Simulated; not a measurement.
Crystal: Cu2Te.

```xyz
6
Lattice="4.3040 0.0000 0.0000 -2.1520 3.7274 0.0000 0.0000 0.0000 8.5235" Properties=species:S:1:pos:R:3 pbc="T T T"
Te    0.0000    0.0000    6.2546
Te    0.0000    0.0000    2.2688
Cu    2.1520    1.2425    7.2283
Cu    0.0000    2.4849    7.2283
Cu    0.0000    2.4849    1.2952
Cu    2.1520    1.2425    1.2952
```

The cell is a database's computed one.

```yaml
Program: an electronic-structure code
Task: relaxation of cell and atoms
Functional: PBEsol
Potentials_or_basis: built-in PAW
Cutoff: "420 eV (not typed: the program's choice for these potentials)"
k_mesh: 7 × 7 × 3
Occupations: fermi-dirac, width 0.05 eV
Spin: no spin polarisation
```

At the start: volume 22.79 Å³/atom.

Problem. Where does the relaxation end?

Solution. It ends after 6 steps and the volume is 22.06 Å³/atom (-3.2 %); space group P6/mmm (No. 191, to 0.05 Å).

The path:
| step | energy change (eV) | largest force (eV/Å) | volume (Å³) |
| --- | --- | --- | --- |
| 1 | 0.0000 | 0.2691 | 136.74 |
| 2 | -0.0736 | 0.1554 | 133.85 |
| 3 | -0.0893 | 0.0709 | 131.72 |
| 4 | -0.0911 | 0.0015 | 132.15 |
| 5 | -0.0911 | 0.0009 | 132.39 |
| 6 | -0.0893 | 0.0008 | 132.39 |

Final structure:
```xyz
6
Lattice="4.2103 0.0000 0.0000 -2.1051 3.6462 0.0000 0.0000 0.0000 8.6236" Properties=species:S:1:pos:R:3 pbc="T T T"
Te    0.0000    0.0000    6.3624
Te    0.0000    0.0000    2.2612
Cu    2.1051    1.2154    7.3734
Cu    0.0000    2.4308    7.3734
Cu    0.0000    2.4308    1.2502
Cu    2.1051    1.2154    1.2502
```

Caveat: the plane-wave basis is chosen anew once the cell has moved, so the energies of steps on either side of that aren't comparable; this functional lacks dispersion, which binds the layers, so the pressure and a relaxed spacing across them are unreliable; the PAW data sets come from PBE, with cores solved anew for the run's functional, which leaves a small shift of forces and pressure.

Run time: the PBEsol cell relaxation behind this (6 atoms in its input) needed 13 s of wall time on 2 threads of Intel Xeon 6975P-C (Granite Rapids), with a peak memory of 0.56 GiB. Launch command: `dft run input.yaml --threads 2 --pin off --max-ram 5632MiB --backend cpu --events-out ev --progress --plain --runs-dir out`. The host was shared, and the program was a development build.
